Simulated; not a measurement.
# Relaxation of GaNi

Level of theory: DFT PBE, scalar-relativistic, plane waves, PAW. Settings: 420 eV cutoff, 14×14×14 k-mesh, Gaussian smearing of 0.10 eV, no spin polarisation.

What was changed: uniaxial strain along a, with b, c and atoms relaxed: -6.0 %.

Input:

```yaml
crystal:
  lattice:
    - [2.7430122108, 0.0, 0.0]
    - [0.0, 2.961869568, 0.0]
    - [0.0, 0.0, 2.961869568]
  atoms:
    - { symbol: Ga, position: [0.0, 0.0, 0.0] }
    - { symbol: Ni, position: [0.5, 0.5, 0.5] }
basis:
  ecutwfc: 420
kpoints:
  mp_grid: { grid: [14, 14, 14] }
hamiltonian:
  xc: pbe
scf:
  occupations: { method: gaussian, width: 0.1 }
output:
  forces: true
  stress: true
  eigenvalues: true
relax:
  adjacent_minimum: "off"
  f_tol: 0.008
  max_steps: 40
  cell: { stress_tol: 0.015, fix: [a, angles] }
```

F is the free energy. Steps run on the plane waves of an earlier cell, but the last one, and at times one on the way, on a freshly chosen basis, so a repeated geometry can differ a little in energy. The held parts of the cell keep their stress, so P needn't end at zero.

Steps:

| step | F − F(1) (eV) | largest force component (eV/Å) | V (Å³/atom) | P (GPa) |
| --- | --- | --- | --- | --- |
| 1 | 0.0000 | 0.000 | 12.032 | 5.57 |
| 2 | -0.0067 | 0.000 | 12.208 | 3.12 |
| 3 | -0.0081 | 0.000 | 12.339 | 1.43 |
| 4 | -0.0081 | 0.000 | 12.345 | 1.35 |
| 5 | -0.0085 | 0.000 | 12.345 | 1.34 |

Relaxed structure:

```yaml
crystal:
  lattice:
    - [2.74301, 0.00000, 0.00000]
    - [0.00000, 3.00021, 0.00000]
    - [0.00000, 0.00000, 3.00021]
  atoms:
    - { symbol: Ga, position: [0.00000, 0.00000, 0.00000] }
    - { symbol: Ni, position: [0.50000, 0.50000, 0.50000] }
```

It takes space group P4/mmm (No. 123, tetragonal). The conventional cell has a = 3.000 Å, b = 3.000 Å, c = 2.743 Å, α = 90.00°, β = 90.00°, γ = 90.00°. Ga (site symmetry 4/mmm) has 8 Ni at 2.53 Å and 2 Ga at 2.74 Å as nearest neighbours. Around Ni (site symmetry 4/mmm) lie 8 Ga at 2.53 Å and 2 Ni at 2.74 Å.

The run converged. The run took about 12 core-seconds.